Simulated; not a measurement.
# KF (Carobbiite): the effect of functional

Crystal: KF (Carobbiite).

```
CELL_PARAMETERS angstrom
0.00000 2.70701 2.70701
2.70701 0.00000 2.70701
2.70701 2.70701 0.00000
ATOMIC_POSITIONS crystal
K 0.00000 0.00000 0.00000
F 0.50000 0.50000 0.50000
```

The cell isn't the ideal one: volume scaled by 1.04.

Alike in all runs:

- Program: an electronic-structure code
- Task: single point
- Potentials or basis: all-electron LAPW, scalar-relativistic
- Basis error allowed: 0.001 eV/atom
- k mesh: 9 × 9 × 9
- Occupations: fermi-dirac, width 0.05 eV
- Spin: no spin polarisation

| functional | cutoff | gap on the mesh (eV) | pressure (GPa) |
| --- | --- | --- | --- |
| LDA | 197 eV (chosen from the basis error) | 5.61 | -4.4 |
| PBEsol | 198 eV (chosen from the basis error) | 5.85 | -1.7 |
| r2SCAN | 199 eV (chosen from the basis error) | ? | ? |

Q: What does the run with functional r2SCAN give?

A: gap on the mesh 6.63 eV; pressure -1.7 GPa.

Caveats: an odd mesh through Γ misses points on the zone boundary, where band edges often lie.

Wall-clock times with 2 atoms in the input: LDA single point, 4.1 s; PBEsol single point, 5 s; r2SCAN single point, 6.1 s. They ran on one thread of AMD EPYC 7R43 (Zen 3). This isn't a like-for-like benchmark. The hosts were shared, and the program was a development build.
